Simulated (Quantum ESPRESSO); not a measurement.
Crystal: LuAs.

```
CELL_PARAMETERS angstrom
0.00000 2.83819 2.83819
2.83819 0.00000 2.83819
2.83819 2.83819 0.00000
ATOMIC_POSITIONS crystal
Lu 0.50000 0.50000 0.50000
As 0.00000 0.00000 0.00000
```

The cell is a database's computed one.

```yaml
Program: Quantum ESPRESSO 7.5
Task: single point
Functional: PBEsol
Potentials_or_basis: PseudoDojo 0.4.1 SR PBEsol standard
Cutoff: 1361 eV
Density_cutoff: 5442 eV
k_mesh: 8 × 8 × 8
Occupations: fermi-dirac, width 0.05 eV
Spin: no spin polarisation
```

On this cell: largest force zero by symmetry; band gap on the k mesh none (metal or under the smearing width).

The same run follows on a disturbed copy (atoms moved at random, drawn with an rms of 0.05 Å):

```
Lu As
1.0
     0.00000    2.83819    2.83819
     2.83819    0.00000    2.83819
     2.83819    2.83819    0.00000
Lu As
1 1
Direct
  0.49746 0.49881 0.50114
  0.00801 0.97832 0.99404
```

Problem. What changes?

Solution. The energy (extrapolated to zero smearing) moves by +9.3 meV/atom; largest force 0.442 eV/Å; band gap on the k mesh none (metal or under the smearing width).

Forces on the atoms (eV/Å):
```
Lu  -0.414  0.050 -0.145
As   0.414 -0.050  0.145
```

Of two timed runs behind this (PBEsol single point; inputs of 2 atoms), the shorter took 52 s of wall time and the longer 7 min, on 2 MPI ranks of Arm Neoverse V1. Launch command of the longer: `OMP_NUM_THREADS=1 mpirun -n 2 pw.x -nk 2 -in pw.in > pw.out`. The hosts were shared with other jobs, which can slow a run.
